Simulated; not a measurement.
## ZrS₂: random displacements

Computed with DFT PBEsol, scalar-relativistic, plane waves, PAW. Settings: plane waves to 420 eV, k-mesh 6×6×6 (Γ-centred), Gaussian smearing 0.05 eV. No spin polarisation. Energies are free energies at this smearing, counted from the undisturbed cell; pressure is positive in compression.

Zero of the scan (as given, not relaxed at this level):

```
Zr S
1.0
    -3.63000    0.00000    5.85000
    -3.63000    0.00000   -5.85000
     3.63000   -6.28734    0.00000
Zr S
4 8
Cartesian
  -1.8150 -3.1437 0.0000
  -3.6300 0.0000 0.0000
  1.8150 -3.1437 0.0000
  0.0000 0.0000 0.0000
  -1.8150 -1.0479 1.4578
  0.0000 -4.1916 1.4578
  -5.4450 -1.0479 1.4578
  -3.6300 -4.1916 1.4578
  -3.6300 -2.0958 -1.4578
  -1.8150 -5.2395 -1.4578
  0.0000 -2.0958 -1.4578
  1.8150 -5.2395 -1.4578
```

The cell holds layers and no dispersion correction was added, so their binding is poorly described.

The atoms are displaced (Å, in the unstrained cell):

```csv
atom,ux,uy,uz
Zr1,-0.203,-0.131,0.496
Zr2,-0.105,0.191,0.120
Zr3,-0.124,-0.017,0.203
Zr4,0.084,-0.277,0.021
S5,0.195,0.190,-0.517
S6,0.113,0.083,-0.447
S7,-0.096,0.061,0.195
S8,-0.068,-0.065,-0.201
S9,0.465,-0.321,0.135
S10,-0.125,-0.008,-0.375
S11,-0.007,0.238,0.195
S12,-0.127,0.056,0.174
```

The cell is not strained.

Task: What are the energy change, the stress and the forces?

Result: ΔE = 920.0 meV/atom; stress (xx, yy, zz, yz, xz, xy; compression positive) (26.53, 20.13, 12.42, 1.10, -8.71, 8.65) GPa; gap on the mesh 0.62 eV.
| atom | Fx (eV/Å) | Fy | Fz |
| --- | --- | --- | --- |
| Zr1 | 2.98 | 3.41 | -4.28 |
| Zr2 | -0.75 | -4.30 | -3.91 |
| Zr3 | 8.04 | 5.02 | -5.83 |
| Zr4 | 7.40 | 9.52 | -1.00 |
| S5 | -8.54 | -2.59 | 7.03 |
| S6 | -5.91 | -2.01 | 8.31 |
| S7 | 1.19 | -0.27 | -0.09 |
| S8 | -4.18 | -2.66 | 4.50 |
| S9 | -2.06 | 1.11 | -0.66 |
| S10 | 0.94 | -0.33 | 2.87 |
| S11 | 0.49 | -7.16 | -5.75 |
| S12 | 0.40 | 0.26 | -1.19 |

Cost: 1 run of about 1.9 core-minutes, on Intel Xeon Platinum 8488C (Sapphire Rapids) (shared hosts).